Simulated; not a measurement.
Method: DFT, PBE, PAW with the program's default frozen-core files, scalar-relativistic.

Each compound is held at the geometry listed; prototypes and MP cells needn't be known phases (conventional cell, sites, settings):

BaHCl: P4/nmm, a = 4.41 Å, b = 4.41 Å, c = 7.20 Å, α = 90.00°, β = 90.00°, γ = 90.00°; Ba 2c (0.000 0.500 0.215), H 2a (0.000 0.000 0.000), Cl 2c (0.000 0.500 0.650); COD 9009159, reported; 6×6×4 k mesh, smearing 0.02 eV, no spin
BaTiO3: R3m, a = 5.66 Å, b = 5.66 Å, c = 6.95 Å, α = 90.00°, β = 90.00°, γ = 120.00°; Ba 3a (0.000 0.000 0.000), Ti 3a (0.333 0.667 0.181), O 9b (0.170 0.340 0.322); COD 9014756, reported; 9×9×9 k mesh, smearing 0.05 eV, no spin
BaHI: P4/nmm, a = 4.78 Å, b = 4.78 Å, c = 7.80 Å, α = 90.00°, β = 90.00°, γ = 90.00°; Ba 2c (0.500 0.000 0.827), H 2a (0.500 0.500 0.000), I 2c (0.000 0.500 0.660); MP-relaxed cell mp-23862; 4×4×3 k mesh, smearing 0.02 eV, no spin
BaGe2: I4_1/amd, a = 4.75 Å, b = 4.75 Å, c = 14.73 Å, α = 90.00°, β = 90.00°, γ = 90.00°; Ba 4a (0.000 0.000 0.000), Ge 8e (0.000 0.000 0.415); COD 7221211, reported; 6×6×8 k mesh, smearing 0.05 eV, no spin

Semilocal functionals give too small gaps and can close them; gaps under 0.4 eV may also close off the mesh.

Spin–orbit coupling is left out, though it moves levels of the heavy atoms by tenths of an eV or more.

The table gives the Bader charge on Ba.

```
        compound   charge      gap
  BaHCl (P4/nmm)        ?  3.28 eV
    BaTiO3 (R3m)        ?  2.41 eV
   BaHI (P4/nmm)  +1.43 e  2.81 eV
BaGe2 (I4_1/amd)  +1.16 e     none
```

Problem. Fill in "charge" for the row "BaTiO3 (R3m)".

Solution. +1.54 e.

Problem. Fill in "charge" for the row "BaHCl (P4/nmm)".

Solution. +1.48 e.

Timing: 4 timed runs behind this (inputs of 5 to 6 atoms) took 17 to 84 s of wall time each, on 2 threads of Arm Neoverse V2 or Intel Xeon at 2.5 GHz (Skylake/Cascade Lake), where recorded. Launch command of the longest: `dft run input.yaml --threads 2 --pin off --max-ram 6144MiB --backend cpu --events-out ev --progress --plain --runs-dir out`. Some hosts were shared, and the program was a development build.
